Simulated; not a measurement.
Two runs on TiSe

Structure from Materials Project entry mp-568789 (possibly hypothetical), not relaxed further.

First run: DFT, LDA, all-electron LAPW, scalar-relativistic.

Command: `dft run input.yaml --threads 1 --pin off --max-ram 4096MiB --backend cpu --events-out ev --progress --plain --runs-dir out` The run took about 91 s on 1 thread of a shared machine.

```yaml
crystal:
  lattice:
    - [3.4291379279, 0.0, 0.0]
    - [-1.714568964, 2.9697205587, 0.0]
    - [0.0, 0.0, 6.76514164]
  atoms:
    - { symbol: Ti, position: [0.0, 0.0, 0.0] }
    - { symbol: Ti, position: [0.0, 0.0, 0.5] }
    - { symbol: Se, position: [0.3333333333, 0.6666666667, 0.25] }
    - { symbol: Se, position: [0.6666666667, 0.3333333333, 0.75] }
kpoints:
  mp_grid: { grid: [14, 14, 6] }
  band_path:
    path:
      - [0.0, 0.0, 0.0]
      - [0.5, 0.0, 0.0]
      - [0.3333333333, 0.3333333333, 0.0]
      - [0.0, 0.0, 0.0]
      - [0.0, 0.0, 0.5]
      - [0.5, 0.0, 0.5]
      - [0.3333333333, 0.3333333333, 0.5]
      - [0.0, 0.0, 0.5]
      - [0.5, 0.0, 0.5]
    npoints: 14
scf:
  occupations: { method: fermi_dirac, width: 0.05 }
hamiltonian:
  xc: lda
  pseudopotentials: { kind: all_electron, lapw: { basis_error: 0.0005 } }
output:
  forces: true
  stress: true
  eigenvalues: true
  populations: true
  dos: { projected: true, de: 0.2, e_range: [-14, 8] }
```

Result: converged; pressure -7.94 GPa; no gap on the k mesh; 9 SCF iterations.

The input is then changed:

```diff
@@ -24,5 +24,5 @@
     npoints: 14
 scf:
-  occupations: { method: fermi_dirac, width: 0.05 }
+  occupations: { method: gaussian, width: 0.001 }
 hamiltonian:
   xc: lda
@@ -33,4 +33,6 @@
   eigenvalues: true
   populations: true
-  dos: { projected: true, de: 0.2, e_range: [-14, 8] }
+accuracy: low
+basis:
+  xc_grid: 2
```

Q: What does the second run give?

A: It converged; energy at zero smearing +0.3 meV/atom from the first run; pressure -7.98 GPa; no gap on the k mesh; 9 SCF iterations.
